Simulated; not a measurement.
## YSi under changes of volume

One of the cells (21.708 Å³/atom); the others are scaled copies at fixed shape and fractional positions:

```
Y Si
1.0
     2.14330   -5.28377    0.00000
     2.14330    5.28377    0.00000
     0.00000    0.00000    3.83365
Y Si
2 2
Cartesian
  2.1433 -3.7977 0.9584
  2.1433 3.7977 2.8752
  2.1433 -0.7981 0.9584
  2.1433 0.7981 2.8752
```

The cell is a database's computed one.

* Program: an electronic-structure code
* Functional: PBE
* Potentials or basis: PseudoDojo standard (PBE files)
* Cutoff: 980 eV
* Density cutoff: 3918 eV
* k mesh: 7 × 7 × 7
* Occupations: fermi-dirac, width 0.05 eV
* Spin: no spin polarisation

```tsv
volume (Å³/atom)	energy over the lowest point (meV/atom)	pressure (GPa)	largest force (eV/Å)
20.405	23.99	6.3	0.085
20.839	10.20	3.9	0.069
21.273	?	?	?
21.708	0.00	0.0	0.044
22.142	2.47	-1.7	0.056
22.576	9.35	-3.3	0.081
23.010	20.19	-4.7	0.104
```

Question: What does the run at 21.273 Å³/atom give?

Answer: Energy over the lowest point 2.40 meV/atom; pressure 1.9 GPa; largest force 0.055 eV/Å.

Worked out: A Birch-Murnaghan fit of order 3 (a polynomial in V^(-2/3)) to the other rows has its minimum at 21.70 Å³/atom with B0 = V·E''(V) = 90 GPa and B' = 4.1 at fixed shape and positions, which overstates the stiffness. It gives 2.40 meV/atom at 21.273 Å³/atom, against the run's 2.40, and -dE/dV = 1.8 GPa, against 1.9.

Energies are extrapolated to zero smearing.

Cost: 7 timed runs behind this (PBE single point; inputs of 4 atoms) needed 7.6 to 14 s of wall time each (median 8.8 s), on 2 threads of Arm Neoverse V1. Launch command: `dft run input.yaml --threads 2 --pin off --max-ram 5120MiB --backend cpu --events-out ev --progress --plain --runs-dir out`. The hosts were shared, and the program was a development build.
